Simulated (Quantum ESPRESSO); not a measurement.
PbI2:

```xyz
3
Lattice="4.5550 0.0000 0.0000 -2.2775 3.9447 0.0000 0.0000 0.0000 6.9770" Properties=species:S:1:pos:R:3 pbc="T T T"
Pb    0.0000    0.0000    0.0000
I     2.2775    1.3149    5.1281
I     0.0000    2.6298    1.8489
```

Base run:

```yaml
Program: Quantum ESPRESSO 7.5
Functional: PBE
Potentials_or_basis: SSSP 1.3 efficiency PBE
Cutoff: 748 eV
Density_cutoff: 5987 eV
k_mesh: 7 × 7 × 4
Occupations: fermi-dirac, width 0.05 eV
Spin: no spin polarisation
```

Its results: band gap on the k mesh 2.22 eV, direct; pressure 1.7 GPa; largest force 0.173 eV/Å.

Q: The run is repeated on the same cell with these changes: functional from PBE to LDA; potentials or basis from SSSP 1.3 efficiency PBE to GBRV 1.5 LDA; cutoff from 748 eV to 612 eV; density cutoff from 5987 eV to 4898 eV. What comes out?

A: Band gap on the k mesh 2.03 eV, direct; pressure -1.1 GPa; largest force 0.075 eV/Å.

Caveats: some levels on the path didn't converge; spin-orbit coupling is left out, which as a rule narrows the gap of such compounds by several tenths of an eV; this functional lacks dispersion, which binds the layers, so the pressure and a relaxed spacing across them are unreliable (some runs).

Wall times with 3 atoms in the input: LDA band structure, 1.9 min; PBE band structure, 3.3 min. They ran on 2 MPI ranks of Intel Xeon Platinum 8375C (Ice Lake). The times give a sense of scale, and aren't a controlled comparison. The hosts were shared, so the times are rough.
